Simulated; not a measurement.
# Gd₂CuO₄

The computed numbers are results of r²SCAN, scalar-relativistic (collinear spin) in a plane-wave PAW code at 500 eV, Γ-centred 10×10×10 mesh, 0.05 eV Gaussian smearing. The datasets are the program's generated set soft_2.

```xyz
7
Lattice="-1.9394 1.9394 5.9381 1.9394 -1.9394 5.9381 1.9394 1.9394 -5.9381" Properties=species:S:1:pos:R:3 pbc="T T T"
Gd    0.0000    0.0000    4.1549
Gd    0.0000    0.0000    7.7214
Cu    0.0000    0.0000    0.0000
O     0.0000    1.9394    2.9691
O     1.9394    0.0000    2.9691
O     0.0000    1.9394    0.0000
O     1.9394    0.0000    0.0000
```

The chain of runs began from a cell as deposited in COD, expanded in volume.

Magnetic state: ferromagnetic, site spin moments Gd 6.85; Cu -0.07 μB.

The run above is the reference. The same cell was run again with other input settings; several of them aren't fit for production, so the rows show the settings' effect and aren't properties of the material.

```tsv
keys changed	outcome	ΔE (meV/atom)	P (GPa)	gap on the mesh (eV)	cell moment (μB)	largest force component (eV/Å)	SCF iterations	rough core-seconds	new warnings
none (reference)	converged	0.0	-0.1	metal	13.90	0.003	–	–	–
scf.occupations.method: "gaussian" → "fermi_dirac"; scf.occupations.width: 0.05 → 0.3	converged	3.1	0.3	metal	13.96	0.155	22	400	–
```

ΔE is the energy with the smearing extrapolated to zero. It is left out where the change alters the Hamiltonian or the spin treatment. The varied runs start from atomic densities (corrected by the program's trained start where that serves), with the default search for lower states unless a row changes it, while the reference went on from a saved state, so a magnet may end in another state whatever the setting.

(1) What happens with these changes: kpoints.mp_grid.grid: [10, 10, 10] → [8, 8, 8]; hamiltonian.xc: "r2scan" → "revpbe"?

(2) What happens with these changes: scf.n_extra_bands: 1?

Answers:

(1) outcome converged, P (GPa) 6.7, gap on the mesh (eV) metal, cell moment (μB) 13.79, largest force component (eV/Å) 0.000, SCF iterations 16, rough core-seconds 70.

(2) outcome refused, SCF iterations 0, rough core-seconds 0.23. Message: inconsistent input (scf.n_extra_bands): n_bands = 41 cannot host the net starting moment |Σ_I m_I| = 13.0000 μB: with N_el = 79 the majority spin channel must hold (N_el + |M|)/2 = 46.0000 electrons at no more than one per band — at least 46 bands (41 bands cap the reachable moment at 2·n_bands − N_el = 3.0000 μB); …

3 further runs (cut off, refused for memory, with changed atoms or starts, or in doubt) are left out.

Of the reference: Without a U the 4f levels of Gd lie too near the Fermi level, so their share of the states there, and what hangs on it, is overstated. Scalar-relativistic only: spin–orbit splittings of the heavy atoms' levels are missing. The run wasn't fully tested for a lower electronic state. Site moments are of spin, integrated over atomic spheres.

Hardware for the timed run behind this: 4 threads of Arm Neoverse V2. The machine was shared, and the program was a development build.
